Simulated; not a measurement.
## GaSb: the effect of functional

The system is GaSb.

```
CELL_PARAMETERS angstrom
-2.69723 2.69723 1.55823
2.69723 -2.69723 1.55823
2.69723 2.69723 -1.55823
ATOMIC_POSITIONS crystal
Sb 0.00000 0.00000 0.00000
Ga 0.75000 0.25000 0.50000
```

Measurements of this composition are mostly on another form, of space group No. 216.

The cell isn't the ideal one: volume scaled by 0.94.

Alike in all runs:

```yaml
Program: an electronic-structure code
Task: single point
Potentials_or_basis: all-electron LAPW, scalar-relativistic
Basis_error_allowed: 0.001 eV/atom
k_mesh: 10 × 10 × 10
Occupations: fermi-dirac, width 0.05 eV
Spin: no spin polarisation
```

One run gave: pressure 0.6 GPa. Which functional did it use?
A. r2SCAN
B. PBEsol
C. LDA

B.

```tsv
functional	cutoff	pressure (GPa)
LDA	241 eV (chosen from the basis error)	-1.1
PBEsol	240 eV (chosen from the basis error)	0.6
r2SCAN	240 eV (chosen from the basis error)	2.2
```

Wall time of the runs with 2 atoms in the input: PBEsol single point, 47 s; LDA single point, 52 s; r2SCAN single point, 58 s. They ran on one thread of Arm Neoverse V1. The times give a sense of scale, and aren't a controlled comparison. The hosts were shared, and the program was a development build.
